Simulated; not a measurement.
# Ca3BiN (P1): convergence with k mesh

Aim: find how far k mesh must go before the results for Ca3BiN settle, at PBE. This setting moves, with any that are tied to it; all else stays.

Everything below comes from runs of the program. Logs are shortened: lines on timing, memory, paths and dates and some standing lists are left out, and cuts for length are marked.

## Step 1: The cell of the first run

The typed cell holds 5 atoms: a = 4.888 Å, b = 4.888 Å, c = 4.888 Å, α = 90.00°, β = 90.00°, γ = 90.00°.

The cell isn't the ideal one: atoms moved at random, drawn with an rms of 0.05 Å.

## Step 2: With k mesh 2 × 2 × 2

input.yaml

```yaml
crystal:
  lattice:
    - [4.8884, 0.0, 0.0]
    - [0.0, 4.8884, 0.0]
    - [0.0, 0.0, 4.8884]
  atoms:
    - { symbol: Bi, position: [-0.004693, 0.010194, 0.004621] }
    - { symbol: Ca, position: [0.500018, 0.500018, -0.008878] }
    - { symbol: Ca, position: [0.489462, -0.001548, 0.5079] }
    - { symbol: Ca, position: [-0.000415, 0.490606, 0.497459] }
    - { symbol: "N", position: [0.499867, 0.498454, 0.504249] }
hamiltonian:
  xc: pbe
  pseudopotentials: { kind: paw }
kpoints:
  mp_grid: { grid: [2, 2, 2] }
scf:
  occupations: { method: gaussian, width: 0.1 }
output:
  forces: true
  stress: true
  eigenvalues: true
```

Potentials or basis: built-in PAW.

Run with:

```sh
$ dft run input.yaml --threads 2 --pin off --max-ram 5632MiB --backend cpu --events-out ev --progress --plain --runs-dir out
```

It took 1.1 s on 2 threads of Arm Neoverse V1, shared host; peak memory 0.35 GiB.

Results:

| Property | Result |
| --- | --- |
| Free energy | -18235.4255 eV |
| Pressure | 1.8 GPa |
| Largest force | 0.278 eV/Å |
| Band gap on the k mesh | 0.33 eV, direct |

## Step 3: With k mesh 3 × 3 × 3

input.yaml, as its differences from that of step 2:

```diff
@@ -15,3 +15,3 @@
 kpoints:
-  mp_grid: { grid: [2, 2, 2] }
+  mp_grid: { grid: [3, 3, 3] }
 scf:
```

Potentials or basis: built-in PAW.

Run with:

```sh
$ dft run input.yaml --threads 2 --pin off --max-ram 5632MiB --backend cpu --events-out ev --progress --plain --runs-dir out
```

It took 2.8 s on 2 threads of Arm Neoverse V1, shared host; peak memory 0.34 GiB.

What came out:

| Item | Value |
| --- | --- |
| Free energy | -18236.1167 eV |
| Pressure | 1.0 GPa |
| Largest force | 0.339 eV/Å |
| Band gap on the k mesh | 0.39 eV, direct |

## Step 4: With k mesh 4 × 4 × 4

input.yaml, as its differences from that of step 3:

```diff
@@ -15,3 +15,3 @@
 kpoints:
-  mp_grid: { grid: [3, 3, 3] }
+  mp_grid: { grid: [4, 4, 4] }
 scf:
```

Run with:

```sh
$ dft run input.yaml --threads 2 --pin off --max-ram 5632MiB --backend cpu --events-out ev --progress --plain --runs-dir out
```

Run time: 6.7 s. Hardware: 2 threads of Arm Neoverse V1, shared host; peak memory 0.38 GiB.

Results:

- Free energy: -18236.1992 eV
- Pressure: 0.9 GPa
- Largest force: 0.351 eV/Å
- Band gap on the k mesh: 0.40 eV, direct

## Step 5: With k mesh 5 × 5 × 5

input.yaml, as its differences from that of step 4:

```diff
@@ -15,3 +15,3 @@
 kpoints:
-  mp_grid: { grid: [4, 4, 4] }
+  mp_grid: { grid: [5, 5, 5] }
 scf:
```

Run with:

```sh
$ dft run input.yaml --threads 2 --pin off --max-ram 5632MiB --backend cpu --events-out ev --progress --plain --runs-dir out
```

Run time: 11 s. Hardware: 2 threads of Arm Neoverse V1, shared host; peak memory 0.44 GiB.

It converged, with:

```yaml
Free_energy: -18236.2188 eV
Pressure: 0.9 GPa
Largest_force: 0.354 eV/Å
Band_gap_on_the_k_mesh: 0.40 eV, direct
```

## Step 6: With k mesh 6 × 6 × 6

input.yaml, as its differences from that of step 5:

```diff
@@ -15,3 +15,3 @@
 kpoints:
-  mp_grid: { grid: [5, 5, 5] }
+  mp_grid: { grid: [6, 6, 6] }
 scf:
```

Potentials or basis: built-in PAW.

Run with:

```sh
$ dft run input.yaml --threads 2 --pin off --max-ram 5632MiB --backend cpu --events-out ev --progress --plain --runs-dir out
```

It took 19 s on 2 threads of Arm Neoverse V1, shared host; peak memory 0.54 GiB.

The run converged. Its results:

```
Free energy            : -18236.2248 eV
Pressure               : 0.9 GPa
Largest force          : 0.356 eV/Å
Band gap on the k mesh : 0.40 eV, direct
```

## Step 7: With k mesh 8 × 8 × 8

input.yaml, as its differences from that of step 6:

```diff
@@ -15,3 +15,3 @@
 kpoints:
-  mp_grid: { grid: [6, 6, 6] }
+  mp_grid: { grid: [8, 8, 8] }
 scf:
```

Run with:

```sh
$ dft run input.yaml --threads 2 --pin off --max-ram 5632MiB --backend cpu --events-out ev --progress --plain --runs-dir out
```

Run time: 44 s. Hardware: 2 threads of Arm Neoverse V1, shared host; peak memory 0.84 GiB.

It converged, with:

| Item | Value |
| --- | --- |
| Free energy | -18236.2282 eV |
| Pressure | 0.9 GPa |
| Largest force | 0.357 eV/Å |
| Band gap on the k mesh | 0.40 eV, direct |

## Step 8: With k mesh 9 × 9 × 9

input.yaml, as its differences from that of step 7:

```diff
@@ -15,3 +15,3 @@
 kpoints:
-  mp_grid: { grid: [8, 8, 8] }
+  mp_grid: { grid: [9, 9, 9] }
 scf:
```

Potentials or basis: built-in PAW.

Run with:

```sh
$ dft run input.yaml --threads 2 --pin off --max-ram 5632MiB --backend cpu --events-out ev --progress --plain --runs-dir out
```

Standard output:

```text
Warning: RAYON_NUM_THREADS=2 ignored (pool sized by the plan → 2); use --threads N
Engine: dft, aarch64-unknown-linux-gnu
Pseudopotentials: kind: paw
Pseudopotential: Bi, paw, valence charge 15, recommended cutoff 420 eV (normal), Bi.paw
Pseudopotential: Ca, paw, valence charge 10, recommended cutoff 420 eV (normal), Ca.paw
Pseudopotential: N, paw, valence charge 5, recommended cutoff 420 eV (normal), N.paw
Functional definition: PBE
  parameter kappa = 0.804
  parameter beta = 0.06672455060314922
  exchange = pbe_x(kappa = kappa, mu = beta*pi^2/3)
  correlation = pbe_c(beta = beta)
Crystal: 5 atoms, lattice volume = 116.815 Å³
Basis set: ecut = 420 eV, 2301 PW (Γ), exchange–correlation on 72×72×72 points (8 copies of the dense FFT grid, shifted against one another)
Bands: 30, of which v1, the nominal top of the filled ones, is band 25 counted from 1 (24 counted from 0)
Symmetry: 1 space group operations
Space group: P1 (ITA 1), of the structure as read, at distance tolerance 4.9e-5 Å
k-points: 365 of 729 (time reversal used)
Non-local potential: Bi, projectors of the file, l = 0: 2, l = 1: 2, l = 2: 2, l = 3: 2
Non-local potential: Ca, projectors of the file, l = 0: 3, l = 1: 2, l = 2: 2
Non-local potential: N, projectors of the file, l = 0: 2, l = 1: 2, l = 2: 1
PAW form: soft (Blöchl's): semilocal exchange-correlation on the pseudo side does not see the compensation charge
PAW one-centre angular grid: Bi, 590 points (default); XC on 64 Gauss nodes
PAW one-centre angular grid: Ca, 110 points (default); XC on 64 Gauss nodes
PAW one-centre angular grid: N, 110 points (default); XC on 64 Gauss nodes
Initial density: superposition of atomic densities (neutral atoms: chi_scale 0, normalization atom), corrected by the library's trained network
Initial wavefunctions: pseudopotential atomic-orbital guess
Functional: x = pbe(κ = 0.804, μ = 0.2195149727645171), c = pbe(β = 0.06672455060314922)
SCF iter   1: F=—  HF=-18236.226912 eV  |F-HF|=—  |Δ(HF+E_count)|=         —  Δρ=1.17e-3  dr2=2.91e-3  ethr=1.77e-3  ⟨swp⟩=8.9  Hψ=52701  notcnv=0
preconditioner: auto → Resta (q_TF=auto, 2.368 Å⁻¹)  ε∞=2.7  [insulator: Δε(μ)=0.393 eV  Ē_g=17.697 eV  σ=0.100 eV  W_gap=0.99  n_scr=26 (ndim 8)  ℏωp=22.8 eV  f_vac=0.000  D(μ)=0.00/eV (n_scr^D=0)  ε∞_Penn≈2.7]
SCF iter   2: F=—  HF=-18236.228758 eV  |F-HF|=—  |Δ(HF+E_count)|=   1.85e-3  Δρ=1.06e-3  dr2=1.89e-3  ethr=5.82e-6  ⟨swp⟩=3.1  Hψ=24514  notcnv=0  defer=5
SCF iter   3: F=—  HF=-18236.228599 eV  |F-HF|=—  |Δ(HF+E_count)|=   1.59e-4  Δρ=6.74e-4  dr2=6.86e-4  ethr=3.78e-6  ⟨swp⟩=2.0  Hψ=13515  notcnv=0  defer=7
SCF iter   4: F=—  HF=-18236.228534 eV  |F-HF|=—  |Δ(HF+E_count)|=   6.51e-5  Δρ=2.42e-4  dr2=8.46e-5  ethr=1.37e-6  ⟨swp⟩=2.0  Hψ=13340  notcnv=0  defer=7
SCF iter   5: F=—  HF=-18236.228707 eV  |F-HF|=—  |Δ(HF+E_count)|=   1.74e-4  Δρ=4.92e-5  dr2=4.24e-6  ethr=1.69e-7  ⟨swp⟩=2.0  Hψ=13515  notcnv=0  defer=5
SCF iter   6: F=—  HF=-18236.228708 eV  |F-HF|=—  |Δ(HF+E_count)|=   7.34e-7  Δρ=1.86e-5  dr2=5.96e-7  ethr=8.47e-9  ⟨swp⟩=2.0  Hψ=18627  notcnv=0  defer=5
SCF iter   7: F=-18236.228708 eV  HF=-18236.228708 eV  |F-HF|=8.57e-9  |Δ(HF+E_count)|=   5.01e-8  Δρ=3.73e-6  dr2=2.34e-8  ethr=2.00e-10  ⟨swp⟩=8.0  Hψ=54235  notcnv=0
SCF 1 converged in 7 iterations: F = -18236.228708 eV  dr2 = 2.34e-8
SCF converged after 7 iterations
Free energy (F): -18236.228708 eV
Harris-Foulkes:  -18236.228708 eV  (|F-HF|=8.57e-9)
Internal energy: -18236.228704 eV  (E = F + TS)
E sigma→0 (E₀):  -18236.228706 eV
Entropy (-TS):   -0.000004 eV (-0.001 meV/atom)
Fermi energy:    9.354269 eV
--- Per-component energies (eV) ---
  E_band       = -459.540597
  E_kinetic    = 1271.197147
  E_local      = -3725.337943  (includes V_loc(G=0)·N_el)
  E_nonlocal   = 793.813661
  E_hartree    = 1218.650291
  E_xc         = -625.185989
  E_vxc        = -737.403594  (∫ρ·V_xc dr)
  E_paw        = -13366.022933  (= ΣΔE_a)
  E_vpaw       = -499.106876  (= ΣTr[D̂ρ^β])
  E_aug_tail   = -0.000369  (compensation charges beyond the density's cutoff)
  E_ewald      = -3803.342570
  E_smearing   = -0.000004  (= −TS)
  E_closure    = 0.000000  (closes the sum)
  Σ components = -18236.228708   (vs F -18236.228708, Δ=0.00e0)
--- Forces (eV/Å), atoms counted from 1 ---
  atom   1  Bi     0.02521646    -0.21662652    -0.04755782
  atom   2  Ca    -0.00392195     0.04234834     0.35434922
  atom   3  Ca     0.16613495    -0.04609231    -0.19404890
  atom   4  Ca    -0.11298404     0.19547666    -0.02394309
  atom   5  N     -0.07444395     0.02488303    -0.08879619
  max |Σ_I F_I| component: 1.08e-5 eV/Å
--- Stress (GPa, compression-positive) ---
        0.786151      -0.029722       0.015499
       -0.029722       0.879765       0.037332
        0.015499       0.037333       1.010763
  P = ⅓ Tr σ = 0.8922 GPa (8.922 kbar)
--- Band table (eV; the first three rows and the last of 365) ---
  k-point 0: bands = ["-31.3885", "-31.3202", "-31.3074", "-12.7630", "-12.7602", "-12.7592", "-12.7550", "-12.7540", "-12.6038", "-12.6028", "-12.6013", "-12.4675", "-12.4616", "-12.4590", "-12.1629", "-12.1579", "-12.1507", "-3.1696", "-1.3100", "7.6501", "7.6519", "7.6580", "9.1112", "9.1442", "9.1480", "9.5479", "9.5962", "10.1581", "10.6956", "10.7072"]
  k-point 1: bands = ["-31.3868", "-31.3202", "-31.3090", "-12.7720", "-12.7685", "-12.7600", "-12.7586", "-12.7541", "-12.6005", "-12.5901", "-12.5896", "-12.4636", "-12.4602", "-12.4577", "-12.1665", "-12.1632", "-12.1614", "-3.1321", "-1.2854", "7.3587", "7.6557", "7.6568", "8.5355", "8.9448", "8.9550", "9.6489", "9.8371", "10.7361", "10.7987", "10.9917"]
  k-point 2: bands = ["-31.3820", "-31.3203", "-31.3135", "-12.7905", "-12.7882", "-12.7700", "-12.7599", "-12.7529", "-12.5865", "-12.5627", "-12.5621", "-12.4587", "-12.4562", "-12.4537", "-12.1960", "-12.1756", "-12.1708", "-3.0353", "-1.2219", "6.7460", "7.6731", "7.6746", "7.8707", "8.5937", "8.5993", "9.8825", "10.1885", "10.8560", "11.5761", "11.5984"]
  k-point 364: bands = ["-31.3632", "-31.3391", "-31.3130", "-12.8139", "-12.8076", "-12.7881", "-12.7760", "-12.7514", "-12.5700", "-12.5200", "-12.5020", "-12.4635", "-12.4500", "-12.4156", "-12.3443", "-12.1759", "-12.1484", "-2.7771", "-1.0670", "5.9359", "6.7425", "7.6335", "7.8217", "7.8525", "7.9607", "10.8196", "11.3085", "11.4008", "12.0904", "12.1887"]
```

It took 64 s on 2 threads of Arm Neoverse V1, shared host; peak memory 1.1 GiB.

Results:

* Free energy: -18236.2287 eV
* Pressure: 0.9 GPa
* Largest force: 0.357 eV/Å
* Band gap on the k mesh: 0.40 eV, direct

## Step 9: Result

```csv
k mesh,"energy less the tightest run, at zero smearing (meV/atom)",pressure (GPa),largest force (eV/Å),gap on the mesh (eV),SCF cycles,CPU time (s),peak memory (GiB)
2 × 2 × 2,160.77,1.82,0.278,0.334,7,2.1,0.35
3 × 3 × 3,22.41,0.99,0.339,0.391,7,5.4,0.34
4 × 4 × 4,5.91,0.92,0.351,0.397,7,13,0.38
5 × 5 × 5,1.99,0.90,0.354,0.399,7,22,0.44
6 × 6 × 6,0.79,0.90,0.356,0.399,7,38,0.54
8 × 8 × 8,0.10,0.89,0.357,0.400,7,87,0.84
9 × 9 × 9,0.00,0.89,0.357,0.400,7,130,1.1
```

Against the tightest run, the energy stays within 1 meV/atom from 6 × 6 × 6 on; the pressure stays within 0.1 GPa from 3 × 3 × 3 on; the largest force stays within 0.005 eV/Å from 5 × 5 × 5 on; the gap on the mesh stays within 0.01 eV from 3 × 3 × 3 on. Meshes of other sizes hit other points, so gaps and Fermi surfaces needn't settle smoothly. The tightest run that finished is the yardstick and may itself not be fully converged.

Caveats: odd divisions of the mesh miss points on the zone boundary, where band edges often lie, so the gap on the mesh can be too wide; spin-orbit coupling is left out, which as a rule narrows the gap of such compounds by several tenths of an eV.
